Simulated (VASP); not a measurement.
PtS:

```
Pt S
1.0
     3.49446    0.00000    0.00000
     0.00000    3.49446    0.00000
     0.00000    0.00000    6.11629
Pt S
2 2
Direct
  0.50000 0.00000 0.50000
  0.00000 0.50000 0.00000
  0.00000 0.00000 0.75000
  0.00000 0.00000 0.25000
```

The cell comes from a database or a generator and needn't be the stable form of this composition.

| Quantity | Value |
| --- | --- |
| Program | VASP 6.6.1 |
| Task | relaxation of cell and atoms |
| Functional | RPBE |
| Potentials or basis | VASP PAW PBE potentials, release 64 (Pt, S) |
| Cutoff | 600 eV |
| k mesh | 10 × 10 × 6 |
| Occupations | gaussian, width 0.02 eV |
| Spin | no spin polarisation |

At the start: pressure 5.1 GPa; volume 18.67 Å³/atom.

**Question.** How do energy, volume and symmetry change on relaxing?

**Answer.** Over 9 steps the energy falls by 11.8 meV/atom and the volume is 19.44 Å³/atom (+4.1 %); space group P4_2/mmc (No. 131, to 0.05 Å).

The path:
| step | energy change (eV) | largest force (eV/Å) | pressure (GPa) | volume (Å³) |
| --- | --- | --- | --- | --- |
| 1 | 0.0000 | 0.0000 | 5.07 | 74.69 |
| 2 | 0.0281 | 0.0000 | -5.52 | 81.25 |
| 3 | -0.0414 | 0.0000 | -0.05 | 77.44 |
| 4 | -0.0414 | 0.0000 | 0.04 | 77.38 |
| 5 | -0.0460 | 0.0000 | 0.05 | 77.58 |
| 6 | -0.0472 | 0.0000 | 0.06 | 77.74 |
| 7 | -0.0472 | 0.0000 | 0.06 | 77.73 |
| 8 | -0.0472 | 0.0000 | -0.08 | 77.81 |
| 9 | -0.0472 | 0.0000 | 0.01 | 77.76 |

Final structure:
```
Pt S
1.0
     3.56331    0.00000    0.00000
     0.00000    3.56331    0.00000
     0.00000    0.00000    6.12422
Pt S
2 2
Direct
  0.50000 0.00000 0.50000
  0.00000 0.50000 0.00000
  0.00000 0.00000 0.75000
  0.00000 0.00000 0.25000
```

Caveat: the PAW data sets were made with another functional, which shifts forces and pressure a little.

Cost: the RPBE cell relaxation behind this (4 atoms in its input) took 6.5 min of wall time on one MPI rank of Intel Xeon Platinum 8488C (Sapphire Rapids). The command was `mpirun -np 1 vasp_std > vasp.out`. The host was shared, so the time is rough.
